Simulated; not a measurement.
Input and command of a calculation (plane waves; scalar-relativistic PAW potentials unless the input names others):

```yaml
crystal:
  lattice:
    - [0.0, 3.1960956, 3.1960956]
    - [3.1960956, 0.0, 3.1960956]
    - [3.1960956, 3.1960956, 0.0]
  atoms:
    - { symbol: K, position: [0.0, 0.0, 0.0] }
    - { symbol: Br, position: [0.5, 0.5, 0.5] }
basis:
  ecutwfc: "50 eV"
kpoints:
  mp_grid: { grid: [6, 6, 6] }
hamiltonian:
  xc: pbe
scf:
  occupations: { method: gaussian, width: 0.02 }
  max_iter: 60
output:
  forces: true
  eigenvalues: true
  stress: true
```

```bash
dft run input.yaml --threads 1 --pin off --max-ram 1331MiB --backend cpu --events-out ev --progress --plain --runs-dir out
```

Abridged log:
```
Basis set: ecut = 50 eV, 59 PW (Γ), exchange–correlation on 24×24×24 points (8 copies of the dense FFT grid, shifted against one another)
Bands: 12, of which v1, the nominal top of the filled ones, is band 8 counted from 1 (7 counted from 0)
Symmetry: 48 space group operations
k-points: 16 of 216
SCF iter   1: F=—  HF=-4215.487152 eV  |F-HF|=—  |Δ(HF+E_count)|=         —  Δρ=3.35e-1  dr2=6.76e1  ethr=1.77e-3  ⟨swp⟩=4.8  Hψ=951  notcnv=0
SCF iter   2: F=—  HF=-4181.847393 eV  |F-HF|=—  |Δ(HF+E_count)|=    3.36e1  Δρ=1.50e-1  dr2=1.20e1  ethr=1.77e-3  ⟨swp⟩=3.0  Hψ=666  notcnv=0
SCF iter   3: F=—  HF=-4174.575043 eV  |F-HF|=—  |Δ(HF+E_count)|=    7.27e0  Δρ=9.85e-3  dr2=4.24e-2  ethr=1.77e-3  ⟨swp⟩=2.3  Hψ=520  notcnv=0
SCF iter   4: F=—  HF=-4174.551778 eV  |F-HF|=—  |Δ(HF+E_count)|=   2.33e-2  Δρ=6.58e-4  dr2=3.81e-4  ethr=2.65e-4  ⟨swp⟩=2.1  Hψ=384  notcnv=0
SCF iter   5: F=—  HF=-4174.551687 eV  |F-HF|=—  |Δ(HF+E_count)|=   9.07e-5  Δρ=2.51e-4  dr2=2.38e-5  ethr=2.38e-6  ⟨swp⟩=2.8  Hψ=328  notcnv=0  defer=1
SCF iter   6: F=—  HF=-4174.802181 eV  |F-HF|=—  |Δ(HF+E_count)|=   2.50e-1  Δρ=3.54e-4  dr2=1.72e-4  ethr=1.49e-7  ⟨swp⟩=2.9  Hψ=429  notcnv=0
SCF iter   7: F=—  HF=-4174.802179 eV  |F-HF|=—  |Δ(HF+E_count)|=   2.36e-6  Δρ=3.47e-4  dr2=1.65e-4  ethr=1.49e-7  ⟨swp⟩=1.0  Hψ=192  notcnv=0
SCF iter   8: F=—  HF=-4174.802136 eV  |F-HF|=—  |Δ(HF+E_count)|=   4.24e-5  Δρ=1.94e-4  dr2=5.18e-5  ethr=1.49e-7  ⟨swp⟩=2.0  Hψ=244  notcnv=0
SCF iter   9: F=—  HF=-4174.802117 eV  |F-HF|=—  |Δ(HF+E_count)|=   1.94e-5  Δρ=1.69e-5  dr2=3.79e-7  ethr=1.49e-7  ⟨swp⟩=2.0  Hψ=254  notcnv=0
SCF iter  10: F=-4174.802117 eV  HF=-4174.802117 eV  |F-HF|=3.03e-9  |Δ(HF+E_count)|=   1.39e-7  Δρ=1.90e-6  dr2=4.97e-9  ethr=6.25e-10  ⟨swp⟩=5.2  Hψ=798  notcnv=0
SCF 1 converged in 10 iterations: F = -4174.802117 eV  dr2 = 4.97e-9
SCF converged after 10 iterations
Free energy (F): -4174.802117 eV
Harris-Foulkes:  -4174.802117 eV  (|F-HF|=3.03e-9)
Internal energy: -4174.802117 eV  (E = F + TS)
E sigma→0 (E₀):  -4174.802117 eV
Fermi energy:    5.589041 eV
--- Forces (eV/Å), atoms counted from 1 ---
  atom   1  K      0.00000000     0.00000000     0.00000000
  atom   2  Br     0.00000000     0.00000000     0.00000000
--- Stress (GPa, compression-positive) ---
       -2.172301       0.000000       0.000000
        0.000000      -2.172301       0.000000
        0.000000       0.000000      -2.172301
  P = ⅓ Tr σ = -2.1723 GPa (-21.723 kbar)
```

Find the fault.

The fault is a cutoff far too low (basis.ecutwfc: 420 → "50 eV", the first being the value of the sound run). Setting it back cures it. The log, from which this was withheld above, says: «Warning: basis.ecutwfc = 50 eV is below the records' recommended 420 eV, and the density's cutoff is lower with it unless basis.ecutrho_ratio is high enough to keep the records' density cutoff: compare with a run at a higher cutoff» The run converged all the same, with an energy at zero smearing 74.8 eV/atom above the reference's, pressure -2.17 GPa, largest force 0.000 eV/Å, gap on the mesh 2.31 eV, so convergence alone doesn't show that an input is right. A reference run from the same start on usual settings converged with pressure 2.73 GPa, largest force 0.000 eV/Å, gap on the mesh 4.71 eV.

Cost: of two timed runs behind this (inputs of 2 atoms), the shorter needed 1.4 s of wall time and the longer 2.9 s, on one thread (processor not recorded). Among them: PBE single point, 2.9 s. The program was a development build.
